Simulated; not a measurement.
**Eu on a Si site in SiO2: two starts of the same cell (charge -2)**

Computed with a plane-wave PAW code (scalar-relativistic, PAW set soft_2): PBE+U (Eu 6 eV), collinear spin, 420 eV cutoff, k-mesh 2×2×2 shifted by half a step.

The host crystal:

```
Si O
1.0
    -2.51315    2.51315    3.68587
     2.51315   -2.51315    3.68587
     2.51315    2.51315   -3.68587
Si O
2 4
Direct
  0.00000 0.00000 0.00000
  0.75000 0.25000 0.50000
  0.37500 0.21748 0.34248
  0.96748 0.62500 0.84248
  0.78252 0.12500 0.15752
  0.87500 0.03252 0.65752
```

The dopant sits at (0.000, 0.000, 0.000) in fractions of that cell, in a supercell of 24 atoms (matrix rows [[1,-1,0],[1,1,2],[-1,-1,0]]). It takes 1 of 8 such atoms, so the crystal is heavily doped. The two runs start Eu with different moments and its neighbours at different distances; then the atoms relax.

```csv
start,starting moment on Eu (μB),final moment along the start's (μB),moment of the cell (μB),"4f electrons (Löwdin, with covalent weight)",nearest neighbours (Å),gap on the mesh (eV),carrier in a band of the host
first (2.17 Å to the neighbours),7,6.62,7.00,7.0,4 O at 2.29,2.84,no
second (2.19 Å to the neighbours),6,6.62,7.00,7.0,4 O at 2.29,2.83,no
```

**Question.** Which start ends lower?

**Answer.** Neither: both end within 0.01 eV.

Caveats: open f or d shells may hold a state above the lowest; the supercell is small; the atoms kept the symmetry of the start, so a distorted state could lie lower.

Cost: 8 of the runs behind this took 0.85 to 70 s of wall time each (median 26 s), on 8 threads of Arm Neoverse V1. Among them: PBE single point (24 atoms), 0.85 s; PBE cell relaxation (6 atoms), 8.7 s; PBE+U relaxation (4 runs, 24 atoms), 21 to 70 s each; PBE phonon run, 35 s. The times give a sense of scale, and aren't a controlled comparison. The machines were shared, so the times are rough. The program was a development build.
